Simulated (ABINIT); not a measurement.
The system is Te2W.

```
W Te
1.0
     3.56155    0.00000    0.00000
    -1.78077    3.08439    0.00000
     0.00000    0.00000   14.84723
W Te
2 4
Direct
  0.66667 0.33333 0.75000
  0.33333 0.66667 0.25000
  0.33333 0.66667 0.62918
  0.66667 0.33333 0.37082
  0.66667 0.33333 0.12918
  0.33333 0.66667 0.87082
```

Measurements of this composition are mostly on another form, of space group No. 31.

```yaml
Program: ABINIT 10.8.3 (patched build)
Task: single point
Functional: PBE
Potentials_or_basis: JTH PAW PBE v2.0
Cutoff: 435 eV
k_mesh: 9 × 9 × 2
Occupations: fermi-dirac, width 0.05 eV
Spin: no spin polarisation
```

On this cell: pressure 1.8 GPa; largest force 0.399 eV/Å; band gap on the k mesh 0.95 eV, direct.

The same run follows on a disturbed copy (atoms moved at random, drawn with an rms of 0.05 Å):

```xyz
6
Lattice="3.5615 0.0000 0.0000 -1.7808 3.0844 0.0000 0.0000 0.0000 14.8472" Properties=species:S:1:pos:R:3 pbc="T T T"
W     1.7706    1.0449   11.1461
W    -0.0385    2.0966    3.7313
Te    0.0239    2.0574    9.2818
Te    1.7187    1.0021    5.4898
Te    1.7360    1.1091    1.9686
Te    0.0271    2.0821   12.9822
```

Question: What changes?

Answer: The energy moves by +13.8 meV/atom; pressure 1.3 GPa; largest force 1.151 eV/Å; band gap on the k mesh 0.77 eV, direct.

Forces in eV/Å, atoms in the order of the input:
```
W    0.476 -0.042 -0.287
W   -0.233 -0.257 -0.086
Te  -0.228  0.095  0.529
Te   0.176  0.548  0.997
Te   0.065 -0.295 -0.914
Te  -0.255 -0.049 -0.239
```

Stress tensor (GPa, compression positive):
```
 0.91 -0.37  0.14
-0.37  1.14  1.16
 0.14  1.16  1.96
```

Caveats: spin-orbit coupling is left out, which moves the levels of the heavy elements; an odd mesh through Γ misses points on the zone boundary, where band edges often lie; this functional lacks dispersion, which binds the layers, so the pressure and a relaxed spacing across them are unreliable (some runs).

Of two timed runs behind this (PBE single point; inputs of 6 atoms), the shorter took 3.5 min of wall time and the longer 19 min, on one thread of Arm Neoverse N1. Launch command: `abinit run.abi > log 2>&1`. The hosts were shared with other jobs, which can slow a run.
